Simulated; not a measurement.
The system is LaTe.

```
La Te
1.0
     0.00000    3.21800    3.21800
     3.21800    0.00000    3.21800
     3.21800    3.21800    0.00000
La Te
1 1
Cartesian
  0.0000 0.0000 0.0000
  3.2180 3.2180 3.2180
```

Base run:

* Program: an electronic-structure code
* Functional: LDA
* Potentials or basis: all-electron LAPW, scalar-relativistic
* Cutoff: 163 eV (chosen from the basis error)
* Basis error allowed: 0.001 eV/atom
* k mesh: 7 × 7 × 7
* Occupations: fermi-dirac, width 0.05 eV
* Spin: no spin polarisation

Its results: pressure -2.5 GPa.

Question: The run is repeated on the same cell with these changes: functional from LDA to PBEsol. What comes out?

Answer: Pressure -1.2 GPa.

PBEsol binds less tightly than LDA, so the same cell stands under more pressure.

Time and hardware: of two timed runs behind this (inputs of 2 atoms), the shorter took 6.9 s of wall time and the longer 7.3 s, on 2 threads of Arm Neoverse V1. The hosts were shared, so the times are rough. The program was a development build.
